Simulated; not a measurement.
Energy ranking of Si2Mo structures

The calculation used an electronic-structure code, DFT PBE, scalar-relativistic, plane waves, PAW. Settings: cutoff 420 eV, Γ-centred meshes no coarser than 0.19 Å⁻¹ for metals and 0.3 Å⁻¹ for insulators (2π included), Gaussian smearing.

Temperature and zero-point effects are left out. The comparison covers the computed candidates alone. For metals, differences of a few meV/atom aren't resolved. No run is spin-polarised.

```json
{"#": "1", "started from": "database cell", "space group": "I4/mmm (No. 139)", "atoms": "3", "V (Å³/atom)": "13.6", "ΔE (meV/atom)": "0", "gap on mesh (eV)": "0.00"}
{"#": "2", "started from": "database cell", "space group": "P6_222 (No. 180)", "atoms": "9", "V (Å³/atom)": "13.5", "ΔE (meV/atom)": "27", "gap on mesh (eV)": "0.06"}
{"#": "3", "started from": "ThSi2 type, changed", "space group": "I4_1/amd (No. 141)", "atoms": "6", "V (Å³/atom)": "15.4", "ΔE (meV/atom)": "631", "gap on mesh (eV)": "0.00"}
{"#": "4", "started from": "beta-cristobalite type", "space group": "Fd-3m (No. 227)", "atoms": "6", "V (Å³/atom)": "52.8", "ΔE (meV/atom)": "1937", "gap on mesh (eV)": "0.00"}
```

The lowest structure: Space group I4/mmm (No. 139), tetragonal, a = 3.217 Å, c = 7.873 Å. Si has 5 Si at 2.60–2.64 Å, 5 Mo at 2.62–2.64 Å and 4 Si at 3.22 Å; Mo has 10 Si at 2.62–2.64 Å and 4 Mo at 3.22 Å. Its energy against the elements is -0.49 eV/atom. The zero of energy is the lowest elemental structures computed at the same level; no fitted shifts are applied.

```xyz
3
Lattice="-1.6084 1.6084 3.9364 1.6084 -1.6084 3.9364 1.6084 1.6084 -3.9364" Properties=species:S:1:pos:R:3 pbc="T T T"
Si    0.0000    0.0000    2.6383
Si    0.0000    0.0000    5.2345
Mo    0.0000    0.0000    0.0000
```

The second: Space group P6_222 (No. 180), hexagonal, a = 4.613 Å, c = 6.609 Å. Si has 5 Si at 2.56–2.69 Å, 5 Mo at 2.58–2.68 Å and 4 Si at 3.16–3.22 Å; Mo has 10 Si at 2.58–2.68 Å and 4 Mo at 3.19 Å.

Timing: 11 of the runs behind this needed 1.4 s to 2.2 min of wall time each (median 23 s), on 1 to 4 threads of various Arm Neoverse and Intel Xeon processors (where recorded). Launch command of the longest: `dft run input.yaml --threads 1 --pin off --max-ram 2560MiB --backend cpu --events-out ev --progress --plain --runs-dir out`. Some hosts were shared, and the program was a development build.
